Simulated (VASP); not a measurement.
# NiO2 (P-3m1) in VASP: further runs

One crystal, NiO2, is run at these levels: SCAN, TPSS, TB-mBJ, LDA; tasks: band structure.

All numbers are computed with VASP 6.6.1; they aren't measurements. Logs are shortened: lines on timing, memory, paths and dates and some standing lists are left out, and cuts for length are marked.

## 1. The crystal as given

It takes space group P-3m1 (No. 164, trigonal). The conventional cell has a = 2.799 Å, b = 2.799 Å, c = 4.618 Å, α = 90.00°, β = 90.00°, γ = 120.00°. Around Ni (site symmetry -3m) lie 6 O at 1.88 Å. O (site symmetry 3m) has 3 Ni at 1.88 Å as nearest neighbours.

The cell comes from a database or a generator and needn't be the stable form of this composition.

## 2. Band structure, SCAN, collinear spin, ferromagnetic start

Contents of INCAR:

```
SYSTEM = NiO2
  PREC = Accurate
  ENCUT = 520
  EDIFF = 1E-6
  ISMEAR = -1
  SIGMA = 0.05
  LREAL = .FALSE.
  LASPH = .TRUE.
  NELM = 100
  ALGO = Normal
  ISIF = 2
  LWAVE = .FALSE.
  LCHARG = .FALSE.
  ISPIN = 2
  MAGMOM = 1 0 0
  LORBIT = 11
  LMAXMIX = 4
  METAGGA = SCAN
  LMIXTAU = .TRUE.
```

Contents of KPOINTS:

```
Automatic mesh
0
G
  8 8 5
  0 0 0
```

Contents of POSCAR:

```
NiO2
1.0
    2.7987818650      0.0000000000      0.0000000000
   -1.3993909325      2.4238161948      0.0000000000
    0.0000000000      0.0000000000      4.6182730000
Ni O
1 2
Direct
    0.0000000000      0.0000000000      0.5000000000
    0.3333333333      0.6666666667      0.2939610000
    0.6666666667      0.3333333333      0.7060390000
```

Contents of KPOINTS_OPT:

```
path GMKGALHA,LM,KH
10
line-mode
reciprocal
 0.0000000000  0.0000000000  0.0000000000  G
 0.5000000000  0.0000000000  0.0000000000  M

 0.5000000000  0.0000000000  0.0000000000  M
 0.3333333333  0.3333333333  0.0000000000  K

 0.3333333333  0.3333333333  0.0000000000  K
 0.0000000000  0.0000000000  0.0000000000  G

 0.0000000000  0.0000000000  0.0000000000  G
 0.0000000000  0.0000000000  0.5000000000  A

 0.0000000000  0.0000000000  0.5000000000  A
 0.5000000000  0.0000000000  0.5000000000  L

 0.5000000000  0.0000000000  0.5000000000  L
 0.3333333333  0.3333333333  0.5000000000  H

 0.3333333333  0.3333333333  0.5000000000  H
 0.0000000000  0.0000000000  0.5000000000  A

 0.5000000000  0.0000000000  0.5000000000  L
 0.5000000000  0.0000000000  0.0000000000  M

 0.3333333333  0.3333333333  0.0000000000  K
 0.3333333333  0.3333333333  0.5000000000  H
```

Potentials or basis: VASP PAW PBE potentials, release 64 (Ni, O).

Started as:

```bash
$ cat potpaw_PBE.64/Ni/POTCAR potpaw_PBE.64/O/POTCAR > POTCAR
$ mpirun -np 1 vasp_std > vasp.out
```

OUTCAR:

```text
SYSTEM = NiO2
   PREC = Accurate
   ENCUT = 520
   EDIFF = 1E-6
   ISMEAR = -1
   LREAL = .FALSE.
   LASPH = .TRUE.
   NELM = 100
   ISIF = 2
   ISPIN = 2
   LORBIT = 11
   METAGGA = SCAN

 ion  position               nearest neighbor table
   1  0.000  0.000  0.500-   2 1.88   3 1.88   3 1.88   2 1.88   3 1.88   2 1.88
   2  0.333  0.667  0.294-   1 1.88   1 1.88   1 1.88
   3  0.667  0.333  0.706-   1 1.88   1 1.88   1 1.88

  LATTYP: Found a hexagonal cell.
 ALAT       =     2.7987818650
 C/A-ratio  =     1.6501010878

  Lattice vectors:

 A1 = (   2.7987818650,   0.0000000000,   0.0000000000)
 A2 = (  -1.3993909325,   2.4238161948,   0.0000000000)
 A3 = (   0.0000000000,   0.0000000000,   4.6182730000)

Analysis of symmetry for initial positions (statically):
=====================================================================
 Subroutine PRICEL returns:
 Original cell was already a primitive cell.

 Routine SETGRP: Setting up the symmetry group for a
 hexagonal supercell.

 Subroutine GETGRP returns: Found 12 space group operations
 (whereof 12 operations were pure point group operations)
 out of a pool of 24 trial point group operations.

The static configuration has the point symmetry D_3d.

Analysis of symmetry for dynamics (positions and initial velocities):
=====================================================================
 Subroutine PRICEL returns:
 Original cell was already a primitive cell.

 Routine SETGRP: Setting up the symmetry group for a
 hexagonal supercell.

 Subroutine GETGRP returns: Found 12 space group operations
 (whereof 12 operations were pure point group operations)
 out of a pool of 24 trial point group operations.

The dynamic configuration has the point symmetry D_3d.

Analysis of structural, dynamic, and magnetic symmetry:
=====================================================================
 Subroutine PRICEL returns:
 Original cell was already a primitive cell.

 Routine SETGRP: Setting up the symmetry group for a
 hexagonal supercell.

 Subroutine GETGRP returns: Found 12 space group operations
 (whereof 12 operations were pure point group operations)
 out of a pool of 24 trial point group operations.

The overall configuration has the point symmetry D_3d.

 Subroutine INISYM returns: Found 12 space group operations
 (whereof 12 operations are pure point group operations),
 and found     1 'primitive' translations

[... 123 lines left out ...]
   AEXX    =    0.0000 exact exchange contribution
   IVDW    =     0    specifies the selected vdW correction
   LEPSILON=     F    determine dielectric tensor
   LRPA    =     F    only Hartree local field effects (RPA)
 spin polarized calculation
  energy-cutoff  :      520.00
  volume of cell :       31.33
 maximum number of plane-waves:       857
 NGX is ok and might be reduce to    24
   NGX = 11   NGY = 11   NGZ = 17

 number of electron      22.0000018 magnetization      -0.0002163

 number of electron      22.0000018 magnetization       0.0000028

 Free energy of the ion-electron system (eV)
  ---------------------------------------------------
  ext. energy  EPLUGINS =         0.00000000
  ---------------------------------------------------
  free energy    TOTEN  =       -31.36422909 eV

  energy without entropy =      -31.36422907  energy(sigma->0) =      -31.36422908

 E-fermi :   2.7116     XC(G=0): -11.5823

 val. band max:        1.8942916643   @ k =   0.1250   0.1250   0.0000
 cond. band min:       3.4883458285   @ k =   0.2500   0.0000   0.4000
 fundamental gap:      1.5940541642
 Fermi energy:         2.7116296420

 spin component 1

 k-point     1 :       0.0000    0.0000    0.0000
  band No.  band energies     occupation
      1     -18.3337      1.00000
      2     -15.9650      1.00000
      3      -3.7818      1.00000
      4      -3.2605      1.00000
      5      -3.2605      1.00000
      6      -0.5228      1.00000
[... 435 lines left out ...]
      5      -2.2756      1.00000
      6      -1.6410      1.00000
[... 8 lines left out ...]
     15      17.6667      0.00000
     16      17.9714      0.00000

 [... further k-points ...]

 spin component 2

 k-point     1 :       0.0000    0.0000    0.0000
  band No.  band energies     occupation
      1     -18.3336      1.00000
      2     -15.9650      1.00000
      3      -3.7818      1.00000
      4      -3.2606      1.00000
      5      -3.2606      1.00000
      6      -0.5228      1.00000
[... 435 lines left out ...]
      5      -2.2756      1.00000
      6      -1.6409      1.00000
[... 8 lines left out ...]
     15      17.6667      0.00000
     16      17.9714      0.00000

 [... further k-points ...]

------------------------ aborting loop because EDIFF is reached ----------------------------------------

  FORCE on cell =-STRESS in cart. coord.  units (eV):
  Direction    XX          YY          ZZ          XY          YZ          ZX
  --------------------------------------------------------------------------------------
  -------------------------------------------------------------------------------------
  Total       -1.1876160     -1.1876160     -0.8795438      0.0000000      0.0000000     -0.0000000
  in kB      -60.7348927    -60.7348927    -44.9800259      0.0000000      0.0000000     -0.0000000
  external PRESSURE =     -55.4832705 kB  Pullay stress =       0.0000000 kB

 VOLUME and BASIS-vectors are now :
 -----------------------------------------------------------------------------
  energy-cutoff  :      520.00
  volume of cell :       31.33
      direct lattice vectors                 reciprocal lattice vectors
     2.798781865  0.000000000  0.000000000     0.357298299  0.206286269  0.000000000
    -1.399390933  2.423816195  0.000000000     0.000000000  0.412572538  0.000000000
     0.000000000  0.000000000  4.618273000     0.000000000  0.000000000  0.216531158

 POSITION                                       TOTAL-FORCE (eV/Angst)
 -----------------------------------------------------------------------------------
      0.00000      0.00000      2.30914         0.000000      0.000000      0.000000
     -0.00000      1.61588      1.35759         0.000000      0.000000      0.360126
      1.39939      0.80794      3.26068        -0.000000     -0.000000     -0.360126
 -----------------------------------------------------------------------------------
    total drift:                               -0.000000      0.000000      0.000000

  FREE ENERGIE OF THE ION-ELECTRON SYSTEM (eV)
  ---------------------------------------------------
  free  energy   TOTEN  =       -31.3642290877 eV

  energy  without entropy=      -31.3642290672  energy(sigma->0) =      -31.36422908

 total charge

# of ion       s       p       d       tot
------------------------------------------
    1        0.511   0.818   8.147   9.476
    2        1.601   3.355   0.000   4.956
    3        1.601   3.355   0.000   4.956
--------------------------------------------------
tot          3.713   7.527   8.147  19.387

 magnetization (x)

# of ion       s       p       d       tot
------------------------------------------
    1       -0.000  -0.000  -0.000  -0.000
    2       -0.000   0.000   0.000   0.000
    3       -0.000   0.000   0.000   0.000
--------------------------------------------------
tot         -0.000   0.000  -0.000  -0.000
```

It took 2.8 min on 1 thread of Intel Xeon Platinum 8488C (Sapphire Rapids), shared host; peak memory 0.21 GiB.

What came out:

- Free energy: -31.3642 eV
- Pressure: -5.5 GPa
- Largest force: 0.360 eV/Å
- Band gap on the k mesh: 1.59 eV, indirect (least direct gap 1.67 eV)
- Band gap along the path: 1.67 eV, indirect (least direct gap 1.99 eV)
- Net moment: 0.00 μB per cell
- Valence electrons inside the program's atomic spheres: Ni 9.48; O 4.96

Forces on the atoms (eV/Å):
```
Ni   0.000  0.000  0.000
O    0.000  0.000  0.360
O    0.000  0.000 -0.360
```

Stress tensor (GPa, compression positive):
```
-6.07  0.00  0.00
 0.00 -6.07  0.00
 0.00  0.00 -4.50
```

Levels at the corners of the path, in eV from the valence-band top:
Spin up:
```tsv
point	band 7	band 8	band 9	band 10	band 11	band 12	band 13	band 14	band 15	band 16
Γ	-2.41	-0.62	-0.61	-0.61	-0.27	2.84	2.84	8.75	12.33	16.26
M	-2.35	-2.19	-1.88	-1.75	-1.12	2.16	2.81	13.77	14.49	15.18
M	-2.35	-2.19	-1.88	-1.75	-1.12	2.16	2.81	13.77	14.49	15.18
K	-3.17	-2.30	-2.24	-0.90	-0.90	1.99	1.99	15.11	16.26	16.26
K	-3.17	-2.30	-2.24	-0.90	-0.90	1.99	1.99	15.11	16.26	16.26
Γ	-2.41	-0.62	-0.61	-0.61	-0.27	2.84	2.84	8.75	12.33	16.26
Γ	-2.41	-0.62	-0.61	-0.61	-0.27	2.84	2.84	8.75	12.33	16.26
A	-2.41	-1.58	-0.65	-0.65	-0.22	2.88	2.88	10.96	11.06	15.46
A	-2.41	-1.58	-0.65	-0.65	-0.22	2.88	2.88	10.96	11.06	15.46
L	-2.26	-2.19	-1.89	-1.29	-1.13	2.19	2.73	12.91	14.06	16.29
L	-2.26	-2.19	-1.89	-1.29	-1.13	2.19	2.73	12.91	14.06	16.29
H	-3.03	-2.57	-2.24	-1.04	-1.04	2.28	2.28	14.80	16.10	17.15
H	-3.03	-2.57	-2.24	-1.04	-1.04	2.28	2.28	14.80	16.10	17.15
A	-2.41	-1.58	-0.65	-0.65	-0.22	2.88	2.88	10.96	11.06	15.46
L	-2.26	-2.19	-1.89	-1.29	-1.13	2.19	2.73	12.91	14.06	16.29
M	-2.35	-2.19	-1.88	-1.75	-1.12	2.16	2.81	13.77	14.49	15.18
K	-3.17	-2.30	-2.24	-0.90	-0.90	1.99	1.99	15.11	16.26	16.26
H	-3.03	-2.57	-2.24	-1.04	-1.04	2.28	2.28	14.80	16.10	17.15
```
Spin down:
```csv
point,band 9,band 10,band 11,band 12,band 13,band 14
Γ,-0.61,-0.61,-0.27,2.84,2.84,8.75
M,-1.88,-1.75,-1.12,2.16,2.81,13.77
M,-1.88,-1.75,-1.12,2.16,2.81,13.77
K,-2.24,-0.90,-0.90,1.99,1.99,15.11
K,-2.24,-0.90,-0.90,1.99,1.99,15.11
Γ,-0.61,-0.61,-0.27,2.84,2.84,8.75
Γ,-0.61,-0.61,-0.27,2.84,2.84,8.75
A,-0.65,-0.65,-0.22,2.88,2.88,10.96
A,-0.65,-0.65,-0.22,2.88,2.88,10.96
L,-1.89,-1.29,-1.13,2.19,2.73,12.91
L,-1.89,-1.29,-1.13,2.19,2.73,12.91
H,-2.24,-1.04,-1.04,2.28,2.28,14.80
H,-2.24,-1.04,-1.04,2.28,2.28,14.80
A,-0.65,-0.65,-0.22,2.88,2.88,10.96
L,-1.89,-1.29,-1.13,2.19,2.73,12.91
M,-1.88,-1.75,-1.12,2.16,2.81,13.77
K,-2.24,-0.90,-0.90,1.99,1.99,15.11
H,-2.24,-1.04,-1.04,2.28,2.28,14.80
```

Caveat: the PAW data sets were made with another functional, which shifts forces and pressure a little. SCAN opens gaps a little over a GGA but as a rule still falls short of measured ones.

(Part 1 of 3 ends here.)
